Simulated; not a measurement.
Debugging a band structure of CdTe, space group Cmcm (the DFT code, driven from Python).

`cdte.xyz`
```text
4
Lattice="3.065291 -3.094609 0.0 3.065291 3.094609 0.0 0.0 0.0 6.090652" Properties=species:S:1:pos:R:3 pbc="T T T"
Cd    3.06529100    1.38000994    4.56798900
Cd    3.06529100   -1.38000994    1.52266300
Te    3.06529100   -1.64717991    4.56798900
Te    3.06529100    1.64717991    1.52266300
```

The script, `cdte.py`:
```python
"""Band structure of CdTe."""

import warnings

import dft as az
import matplotlib.pyplot as plt
import numpy as np

warnings.simplefilter("ignore", az.DeckWarning)

structure = az.Crystal.from_extxyz("cdte.xyz")

# vertices of the path, as fractions of the reciprocal vectors
path = [
    ("G", (0.0, 0.0, 0.0)),
    ("S", (0.0, 0.5, 0.0)),
    ("R", (0.0, 0.5, 0.5)),
    ("Z", (0.0, 0.0, 0.5)),
    ("T", (-0.5, 0.5, 0.5)),
]
base = (
    structure.calculation()
    .scf(tolerance=1e-10)
    .functional(az.Functional.LDA)
    .occupations("fixed")
    .kpoints(6, 6, 4)
    .band_structure([point for _, point in path], intervals=10)
    .scf(extra_bands=8)
)
outcome = base.run(threads=1)
rep = outcome.report

print("%-22s %14.5f eV" % ("F = E - TS", rep["free_energy_ev"]))
print("%-22s %14.5f eV" % ("E", rep["internal_energy_ev"]))
print("%-22s %14.5f eV" % ("Harris-Foulkes", rep["harris_foulkes_ev"]))
print("%-22s %14.5f eV" % ("Fermi level", rep["fermi_energy_ev"]))

bands = outcome.band_structure()
fermi = bands.fermi_energy_ev
print(f"zero of the bands: {fermi:.3f} eV, the Fermi level found on the SCF mesh")
reciprocal = 2 * np.pi * np.linalg.inv(outcome.lattice.cell_ang).T
steps = np.linalg.norm(np.diff(bands.kpoints_frac @ reciprocal, axis=0), axis=1)
distance = np.concatenate([[0], np.cumsum(steps)])
fig, ax = plt.subplots(figsize=(5, 4))
for channel, colour in zip(bands.channels, ("C0", "C3")):
    ax.plot(distance, channel.eigenvalues_ev - fermi, colour, lw=1)
ax.set_xticks(distance[::10], [label for label, _ in path])
ax.set(ylim=(-6, 6), ylabel="E - E_F (eV)", xlim=(0, distance[-1]))
ax.grid(axis="x")
fig.savefig("bands.png", dpi=100)
first = bands.channels[0].eigenvalues_ev - fermi
near = np.argsort(np.abs(first.mean(axis=0)))[:4]
for band in sorted(near):
    print(f"band {band + 1}: {first[:, band].min():.3f} to {first[:, band].max():.3f} eV")
```

```console
$ python cdte.py
RunWarning: iter 1: σ=0 fill of 36 bands saw a band overlap (occupied 9.5716 eV > unoccupied 8.0814 eV) — on an unconverged iterate often a transient of an unconverged empty band; one that stands at the close is told there (band_overlap_at_count); if the run [...]
RunWarning: the bands overlap at the fill by count (36 filled at each k-point of a channel): the highest filled level, 9.550369 eV at k-index 6, stands 1.4927 eV over the lowest empty one, 8.057703 eV at k-index 36, so that a fill of the lowest levels lies [...]
F = E - TS               -29890.86459 eV
E                        -29890.86459 eV
Harris-Foulkes           -29890.86459 eV
Fermi level                   9.55037 eV
zero of the bands: 9.550 eV, the Fermi level found on the SCF mesh
band 33: -3.183 to -0.111 eV
band 34: -3.183 to -0.111 eV
band 35: -3.151 to -0.041 eV
band 36: -3.151 to 0.012 eV
```
(Warnings from the package without file and line, shortened.)

The script ran to its end, but the result can't be trusted. Why?

The fault: fixed occupations, though the bands overlap at this level of theory. The correction:

```diff
--- before
+++ after
@@ -24,3 +24,3 @@
     .functional(az.Functional.LDA)
-    .occupations("fixed")
+    .occupations("fermi_dirac", width=0.1)
     .kpoints(6, 6, 4)
```

With that change:

`python cdte.py` gives:
```text
F = E - TS               -29890.98827 eV
E                        -29890.91932 eV
Harris-Foulkes           -29890.98827 eV
Fermi level                   9.48543 eV
zero of the bands: 9.485 eV, the Fermi level found on the SCF mesh
band 33: -3.132 to -0.082 eV
band 34: -3.132 to -0.082 eV
band 35: -3.108 to -0.021 eV
band 36: -3.108 to 0.038 eV
```

Total energies depend on the potentials; only differences at equal settings carry meaning. A total without «per atom» is that of the cell as typed. The computed bands are complete only to about 4.5 eV above the Fermi level. For a metal this k-point mesh is coarse: on a finer one energies can move by several to tens of meV an atom and pressures by half a GPa or more, differences at one mesh by less. Only differences from the Fermi energy are physical; the zero of the scale is a convention. The structure comes from a database of computed cells and needn't be a stable or known phase. Gaps and levels are Kohn-Sham values on a finite set of k-points, without spin-orbit coupling. The whole script took 17 s on 1 thread of Arm Neoverse V1, with other jobs on the host, peak memory 0.52 GiB.
